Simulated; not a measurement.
(100) slab cut from the bulk of InAs, 15 Å of vacuum:

```yaml
crystal:
  lattice:
    - [4.36514, 0.00000, 0.00000]
    - [0.00000, 7.17290, 0.00000]
    - [0.00000, 0.00000, 23.82075]
  atoms:
    - { symbol: In, position: [0.00000, 0.99951, 0.31485] }
    - { symbol: As, position: [0.00000, 0.62499, 0.31485] }
    - { symbol: In, position: [0.50000, 0.49951, 0.36775] }
    - { symbol: As, position: [0.50000, 0.12499, 0.36775] }
    - { symbol: In, position: [0.50000, 0.99951, 0.47355] }
    - { symbol: As, position: [0.50000, 0.62499, 0.47355] }
    - { symbol: In, position: [0.00000, 0.49951, 0.52645] }
    - { symbol: As, position: [0.00000, 0.12499, 0.52645] }
    - { symbol: In, position: [0.00000, 0.99951, 0.63225] }
    - { symbol: As, position: [0.00000, 0.62499, 0.63225] }
    - { symbol: In, position: [0.50000, 0.49951, 0.68515] }
    - { symbol: As, position: [0.50000, 0.12499, 0.68515] }
```

Level of theory: DFT PBE, scalar-relativistic, plane waves, PAW. Plane waves to 420 eV, a k mesh through Γ of 8×5×1 on the computed 12-atom cell and Gaussian smearing (0.10 eV); no spin polarisation. The cell repeats along c with a dipole correction in the vacuum.

This base run converges in 8 iterations with a largest force of 1.237 eV/Å.

One setting at a time is then changed, some of them on purpose to poor values; changes count from the base run, energies are extrapolated to zero smearing, γ keeps the base's bulk energy, atoms stay where they are, a change of functional drops any dispersion correction, and risky runs are capped at 50 to 100 iterations.

Q: What does each change do? functional LDA; no dipole correction, vacuum of 15 Å; cutoff 360 eV; field of -0.3 V/Å along c; mixing β = 0.02; the slab thinned to 8 atoms (same faces, atoms at the bulk's places).

A:
| change | outcome | SCF iterations | ΔE (meV/atom) | Δγ (J/m²) | largest force (eV/Å) | largest change of a force (eV/Å) |
| --- | --- | --- | --- | --- | --- | --- |
| functional LDA | converged | 8 |  |  | 1.528 | 0.366 |
| no dipole correction, vacuum of 15 Å | converged | 8 | 0.0 | 0.000 | 1.237 | 0.000 |
| cutoff 360 eV | converged with warnings | 8 | +1.9 |  | 1.236 | 0.001 |
| field of -0.3 V/Å along c | converged | 10 | -7.3 |  | 1.235 | 0.030 |
| mixing β = 0.02 | converged | 11 | 0.0 | 0.000 | 1.237 | 0.000 |
| the slab thinned to 8 atoms (same faces, atoms at the bulk's places) | converged | 9 | +94.8 | -0.041 | 1.147 |  |

The reference crystal is the wurtzite form of InAs, which isn't its usual structure.

Cost: 7 runs of about 14 core-minutes in all, on Intel Xeon Platinum 8488C (Sapphire Rapids) (shared hosts).